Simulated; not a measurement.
A run of the program:

input.yaml

```yaml
crystal:
  lattice:
    - [6.3982067545, 0.0, 0.0]
    - [-3.1991033773, 5.5410095881, 0.0]
    - [0.0, 0.0, 3.76748512]
  atoms:
    - { symbol: Hf, position: [0.58351356, 0.0, 0.5] }
    - { symbol: Hf, position: [0.41648644, 0.41648644, 0.5] }
    - { symbol: Hf, position: [0.0, 0.58351356, 0.5] }
    - { symbol: Ru, position: [0.0, 0.2464013, 0.0] }
    - { symbol: Ru, position: [0.7535987, 0.7535987, 0.0] }
    - { symbol: Ru, position: [0.2464013, 0.0, 0.0] }
    - { symbol: P, position: [0.0, 0.0, 0.5] }
    - { symbol: P, position: [0.3333333333, 0.6666666667, 0.0] }
    - { symbol: P, position: [0.6666666667, 0.3333333333, 0.0] }
hamiltonian:
  xc: pbesol
  pseudopotentials: { kind: paw }
  hubbard:
    sites:
      - { species: Hf, l: d, u_eff: 2.0 }
      - { species: Ru, l: d, u_eff: 2.0 }
kpoints:
  mp_grid: { grid: [5, 5, 7] }
scf:
  occupations: { method: fermi_dirac, width: 0.05 }
  n_extra_bands: 22
output:
  forces: true
  stress: true
  eigenvalues: true
  dos: { projected: true, de: 0.05, nscf_kmesh: { grid: [8, 8, 11] } }
```

Potentials or basis: built-in PAW.

Command:

```bash
$ dft run input.yaml --threads 4 --pin off --max-ram 11264MiB --backend cpu --events-out ev --progress --plain --runs-dir out
```

Hardware: 4 threads of Arm Neoverse V2 (shared host).

How long does it take, and how much memory?

It took 36 s on 4 threads of Arm Neoverse V2, with other jobs on the host, peak memory 1.2 GiB. Counts: scf iterations 10, plane waves 2641, k points 20, bands 93.
